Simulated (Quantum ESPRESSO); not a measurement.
## Ti2Ag: work function with PBE

Slab: Ti2Ag, a slab with vacuum.

```xyz
6
Lattice="2.9453 0.0000 0.0000 0.0000 2.9453 0.0000 0.0000 0.0000 24.9678" Properties=species:S:1:pos:R:3 pbc="T T T"
Ti    0.0000    0.0000    7.5000
Ag    1.4727    1.4727    9.5279
Ti    0.0000    0.0000   11.5559
Ti    1.4727    1.4727   13.4120
Ag    0.0000    0.0000   15.4399
Ti    1.4727    1.4727   17.4678
```

```yaml
Program: Quantum ESPRESSO 7.5
Task: work function
Functional: PBE
Potentials_or_basis: PseudoDojo 0.4.1 SR PBE standard
Cutoff: 1143 eV
Density_cutoff: 4572 eV
k_mesh: 9 × 9 × 1
Occupations: fermi-dirac, width 0.05 eV
Spin: no spin polarisation
Boundary_across_the_vacuum: none
Mixing_mode: local-TF
Mixing_beta: 0.3
Most_SCF_iterations: 150
SCF_threshold: 6e-09 Ry
```

```yaml
Largest_force: 0.128 eV/Å
Band_gap_on_the_k_mesh: none (metal or under the smearing width)
Work_function_of_the_upper_face: 3.91 eV
Work_function_of_the_lower_face: 3.91 eV
```

Forces in eV/Å, atoms in the order of the input:
```
Ti   0.000  0.000  0.081
Ag   0.000  0.000 -0.128
Ti   0.000  0.000 -0.018
Ti   0.000  0.000  0.018
Ag   0.000  0.000  0.128
Ti   0.000  0.000 -0.081
```

Levels at points of the mesh, in eV from the Fermi level:
```tsv
k point	band 41	band 42	band 43	band 44	band 45	band 46
(0.00, 0.00, 0.00)	-1.18	-0.68	-0.66	0.04	0.04	0.34
```

Run time: 10 min on 1 thread of Arm Neoverse V1, with other jobs on the host, peak memory 0.49 GiB.
